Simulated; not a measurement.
# C interstitial in AlP

Computed with an electronic-structure code, DFT PBE, scalar-relativistic, plane waves, PAW. (420 eV cutoff, 1×1×1 k-mesh, Gaussian smearing of 0.01 eV, collinear spin in charge +1 alone)

Host crystal, relaxed:

```cif
data_structure
_symmetry_space_group_name_H-M 'P 1'
_symmetry_Int_Tables_number 1
_cell_length_a 3.8943
_cell_length_b 3.8943
_cell_length_c 3.8943
_cell_angle_alpha 60.000
_cell_angle_beta 60.000
_cell_angle_gamma 60.000
_cell_volume 41.76
loop_
_atom_site_label
_atom_site_type_symbol
_atom_site_fract_x
_atom_site_fract_y
_atom_site_fract_z
_atom_site_occupancy
Al1 Al 0.00000 0.00000 0.00000 1
P1 P 0.75000 0.75000 0.75000 1
```

Supercell of 54 atoms, rows in host cell vectors: 0 -3 3; 0 0 3; -3 0 3. Atoms relax at the host's cell, keeping the symmetry that the supercell leaves at the site. The cell is small, so energies carry finite-size errors of tenths of an eV. The zone centre alone is far too coarse a mesh for this cell, so the numbers show that error and aren't the defect's converged properties. The host's Kohn–Sham gap is 1.63 eV.

Defect: C interstitial, charge 0.

Command:

```bash
dft run input.yaml --threads 4 --pin off --max-ram 8192MiB --backend cpu --events-out ev --progress --plain --runs-dir out
```

The input:

```yaml
crystal:
  lattice:
    - [0.0, 8.2610098265, -8.2610098265]
    - [8.2610098265, 8.2610098265, 0.0]
    - [8.2610098265, 0.0, -8.2610098265]
  atoms:
    - { symbol: Al, position: [0.3333333333, 0.6666666667, 0.6666666667] }
    - { symbol: Al, position: [0.3333333333, 1.0, 0.6666666667] }
    - { symbol: Al, position: [0.3333333333, 0.3333333333, 0.6666666667] }
    - { symbol: Al, position: [0.0, 0.6666666667, 0.6666666667] }
    - { symbol: Al, position: [0.0, 0.0, 0.6666666667] }
    - { symbol: Al, position: [0.0, 0.3333333333, 0.6666666667] }
    - { symbol: Al, position: [0.6666666667, 0.6666666667, 0.6666666667] }
    - { symbol: Al, position: [0.6666666667, 0.0, 0.6666666667] }
    - { symbol: Al, position: [0.6666666667, 0.3333333333, 0.6666666667] }
    - { symbol: Al, position: [0.3333333333, 0.6666666667, 0.3333333333] }
    - { symbol: Al, position: [0.3333333333, 0.0, 0.3333333333] }
    - { symbol: Al, position: [0.3333333333, 0.3333333333, 0.3333333333] }
    - { symbol: Al, position: [0.0, 0.6666666667, 0.3333333333] }
    - { symbol: Al, position: [0.0, 0.0, 0.3333333333] }
    - { symbol: Al, position: [0.0, 0.3333333333, 0.3333333333] }
    - { symbol: Al, position: [0.6666666667, 0.6666666667, 0.3333333333] }
    - { symbol: Al, position: [0.6666666667, 0.0, 0.3333333333] }
    - { symbol: Al, position: [0.6666666667, 0.3333333333, 0.3333333333] }
    - { symbol: Al, position: [0.3333333333, 0.6666666667, 1.0] }
    - { symbol: Al, position: [0.3333333333, 0.0, 1.0] }
    - { symbol: Al, position: [0.3333333333, 0.3333333333, 1.0] }
    - { symbol: Al, position: [0.0, 0.6666666667, 1.0] }
    - { symbol: Al, position: [0.0, 0.0, 1.0] }
    - { symbol: Al, position: [0.0, 0.3333333333, 1.0] }
    - { symbol: Al, position: [0.6666666667, 0.6666666667, 1.0] }
    - { symbol: Al, position: [0.6666666667, 0.0, 1.0] }
    - { symbol: Al, position: [0.6666666667, 0.3333333333, 1.0] }
    - { symbol: P, position: [0.4166666667, 0.75, 0.4166666667] }
    - { symbol: P, position: [0.4166666667, 0.0833333333, 0.4166666667] }
    - { symbol: P, position: [0.4166666667, 0.4166666667, 0.4166666667] }
    - { symbol: P, position: [0.0833333333, 0.75, 0.4166666667] }
    - { symbol: P, position: [0.0833333333, 0.0833333333, 0.4166666667] }
    - { symbol: P, position: [0.0833333333, 0.4166666667, 0.4166666667] }
    - { symbol: P, position: [0.75, 0.75, 0.4166666667] }
    - { symbol: P, position: [0.75, 0.0833333333, 0.4166666667] }
    - { symbol: P, position: [0.75, 0.4166666667, 0.4166666667] }
    - { symbol: P, position: [0.4166666667, 0.75, 0.0833333333] }
    - { symbol: P, position: [0.4166666667, 0.0833333333, 0.0833333333] }
    - { symbol: P, position: [0.4166666667, 0.4166666667, 0.0833333333] }
    - { symbol: P, position: [0.0833333333, 0.75, 0.0833333333] }
    - { symbol: P, position: [0.0833333333, 0.0833333333, 0.0833333333] }
    - { symbol: P, position: [0.0833333333, 0.4166666667, 0.0833333333] }
    - { symbol: P, position: [0.75, 0.75, 0.0833333333] }
    - { symbol: P, position: [0.75, 0.0833333333, 0.0833333333] }
    - { symbol: P, position: [0.75, 0.4166666667, 0.0833333333] }
    - { symbol: P, position: [0.4166666667, 0.75, 0.75] }
    - { symbol: P, position: [0.4166666667, 0.0833333333, 0.75] }
    - { symbol: P, position: [0.4166666667, 0.4166666667, 0.75] }
    - { symbol: P, position: [0.0833333333, 0.75, 0.75] }
    - { symbol: P, position: [0.0833333333, 0.0833333333, 0.75] }
    - { symbol: P, position: [0.0833333333, 0.4166666667, 0.75] }
    - { symbol: P, position: [0.75, 0.75, 0.75] }
    - { symbol: P, position: [0.75, 0.0833333333, 0.75] }
    - { symbol: P, position: [0.75, 0.4166666667, 0.75] }
    - { symbol: C, position: [0.9166666667, 0.25, 0.9166666667] }
  host:
    lattice:
      - [0.0, 2.7536699422, 2.7536699422]
      - [2.7536699422, 0.0, 2.7536699422]
      - [2.7536699422, 2.7536699422, 0.0]
    atoms:
      - { symbol: Al, position: [0.0, 0.0, 0.0] }
      - { symbol: P, position: [0.75, 0.75, 0.75] }
basis:
  ecutwfc: 420
  xc_grid: 2
kpoints:
  mp_grid: { grid: [1, 1, 1], shift: [0.0, 0.0, 0.0] }
hamiltonian:
  xc: pbe
scf:
  occupations: { method: gaussian, width: 0.01 }
output:
  forces: true
  stress: false
  eigenvalues: true
  charged_corrections:
    defect_position: [0.91666667, 0.25, 0.91666667]
    epsilon: [[10.3826, 0.0, 0.0], [0.0, 10.3826, 0.0], [0.0, 0.0, 10.3826]]
relax:
  adjacent_minimum: "off"
  f_tol: 0.025
  max_steps: 45
```

From the output:

```
Warning: RAYON_NUM_THREADS=4 ignored (pool sized by the plan → 4); use --threads N
Crystal: 55 atoms, lattice volume = 1127.533 Å³
Basis set: ecut = 420 eV, 22123 PW (Γ), exchange–correlation on 160×160×160 points (8 copies of the dense FFT grid, shifted against one another)
Bands: 165, of which v1, the nominal top of the filled ones, is band 110 counted from 1 (109 counted from 0)
Symmetry: 24 space group operations
Space group: F-43m (ITA 216), of the structure as read, at distance tolerance 1.0e-4 Å
k-points: 1
relax step   1: F+E_penalty+E_count = -35184.75665098 eV  Δ(F+E_penalty+E_count) = +0.000e0 eV  max|allowed force component| = 3.402e-1 eV/Å  Δτ_max = 0.0000 Å
relax step   2: F+E_penalty+E_count = -35184.88243099 eV  Δ(F+E_penalty+E_count) = -1.258e-1 eV  max|allowed force component| = 2.142e-1 eV/Å  Δτ_max = 0.0523 Å
relax step   3: F+E_penalty+E_count = -35184.92319648 eV  Δ(F+E_penalty+E_count) = -4.077e-2 eV  max|allowed force component| = 3.236e-2 eV/Å  Δτ_max = 0.0585 Å
relax step   4: F+E_penalty+E_count = -35184.92540158 eV  Δ(F+E_penalty+E_count) = -2.205e-3 eV  max|allowed force component| = 3.301e-3 eV/Å  Δτ_max = 0.0061 Å
SCF converged after 6 iterations
Free energy (F): -35184.925402 eV
E sigma→0 (E₀):  -35184.917688 eV
Fermi energy:    5.746446 eV
```

The relaxation gained 0.17 eV in 4 steps. The run took 17 s on 4 threads of Arm Neoverse V2, with other jobs on the host, peak memory 1 GiB.